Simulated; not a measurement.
# GaNi: the effect of fixed moment

Crystal: GaNi.

```
CELL_PARAMETERS angstrom
2.88600 0.00000 0.00000
0.00000 2.88600 0.00000
0.00000 0.00000 2.88600
ATOMIC_POSITIONS crystal
Ga 0.00000 0.00000 0.00000
Ni 0.50000 0.50000 0.50000
```

Alike in all runs:

```yaml
Program: an electronic-structure code
Task: single point
Functional: PBE
Potentials_or_basis: built-in PAW
Cutoff: "420 eV (not typed: the program's choice for these potentials)"
k_mesh: 8 × 8 × 8
Occupations: fermi-dirac, width 0.05 eV
```

```tsv
fixed moment	spin	starting moments	energy over the lowest run (meV/atom)	pressure (GPa)
0	collinear spin, program default start	-	0.0	5.5
0.2	collinear spin, ferromagnetic start	[0.0, 0.2] μB	8.1	5.7
0.5	collinear spin, ferromagnetic start	[0.0, 0.5] μB	62.0	6.9
0.8	collinear spin, ferromagnetic start	[0.0, 0.8] μB	151.7	8.9
1	collinear spin, ferromagnetic start	[0.0, 1.0] μB	242.6	11.2
1.2	collinear spin, ferromagnetic start	[0.0, 1.2] μB	353.9	14.4
1.5	collinear spin, ferromagnetic start	[0.0, 1.5] μB	574.9	19.3
2	collinear spin, ferromagnetic start	[0.0, 2.0] μB	?	?
```

Question: What does the run with fixed moment 2 give?

Answer: Energy over the lowest run 1043.6 meV/atom; pressure 28.2 GPa.

Worked out: A parabola through the other rows of the energy over the lowest run, of slope 1060 meV/atom per unit of fixed moment there, extrapolates to 1034.3 meV/atom, against the run's 1043.6. A parabola through the other rows of the pressure, of slope 26.3 GPa per unit of fixed moment there, extrapolates to 30.8 GPa, against the run's 28.2.

Caveats: the total moment is fixed, so each spin has its own Fermi level; the thresholds are loose for stress; the pressure on the cell as given is tens of GPa (some runs).

Timing: 8 timed runs behind this (PBE single point; inputs of 2 atoms) took 0.65 to 1.4 s of wall time each (median 1.2 s), on 2 threads of Arm Neoverse V2. Launch command: `dft run input.yaml --threads 2 --pin off --max-ram 5632MiB --backend cpu --events-out ev --progress --plain --runs-dir out`. The hosts were shared with other jobs. The program was a development build.
